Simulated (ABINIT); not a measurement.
Wanted: the native input for an ABINIT 10.8.3 (patched build) run.

```
Task                : single point
Functional          : PBEsol
Potentials or basis : JTH PAW PBE v2.0
Cutoff              : 599 eV
k mesh              : 8 × 8 × 5
Occupations         : fermi-dirac, width 0.05 eV
Spin                : no spin polarisation
Fine-grid cutoff    : 1197.3 eV
```

SnPt:

```
Pt Sn
1.0
     4.10140    0.00000    0.00000
    -2.05070    3.55192    0.00000
     0.00000    0.00000    5.44050
Pt Sn
2 2
Direct
  0.00000 0.00000 0.50000
  0.00000 0.00000 0.00000
  0.66667 0.33333 0.75000
  0.33333 0.66667 0.25000
```

One way to write it, as run:

run.abi

```
# Pseudopotentials
pp_dirpath "./"
pseudos "Pt.GGA_PBE-JTH.xml, Sn.GGA_PBE-JTH.xml"

# Structure
acell 7.7505227275 7.7505227276 10.281054981
rprim
     1.0000000000     0.0000000000     0.0000000000
    -0.5000000000     0.8660254038     0.0000000000
     0.0000000000     0.0000000000     1.0000000000
ntypat 2
znucl 78 50
natom 4
typat 1 1 2 2
xcart
     0.0000000000     0.0000000000     5.1405274905
     0.0000000000     0.0000000000     0.0000000000
     3.8752613642     2.2373831913     7.7107912358
    -0.0000000004     4.4747663834     2.5702637453

# Plane-wave basis
ecut 598.650497 eV
pawecutdg 44.0
pawxcdev 0

# k points
kptopt 1
ngkpt 8 8 5
nshiftk 1
shiftk 0.0 0.0 0.0

# Exchange and correlation
ixc -116133

# Bands and occupations
nband 29
occopt 3
tsmear 0.05 eV

# SCF cycle
nstep 100
tolvrs 1.0e-9

# Output
iomode 3
prtwf 0
prteig 0
prtebands 0
enunit 1
prtden 1
prtvha 1
prtvclmb 1
prtpot 1
```

Potentials or basis: JTH PAW PBE v2.0.

The run is started by

```bash
$ abinit run.abi > log 2>&1
```

It gave:

```json
{
  "Pressure": "1.5 GPa",
  "Band gap on the k mesh": "none (metal or under the smearing width)",
  "Valence electrons inside the program's atomic spheres": "Pt 8.71; Sn 12.00"
}
```

Caveat: the PAW data sets were made with another functional, which shifts forces and pressure a little.

Run time: 2.8 min on 1 thread of Arm Neoverse V2, on a shared host, peak memory 0.21 GiB.
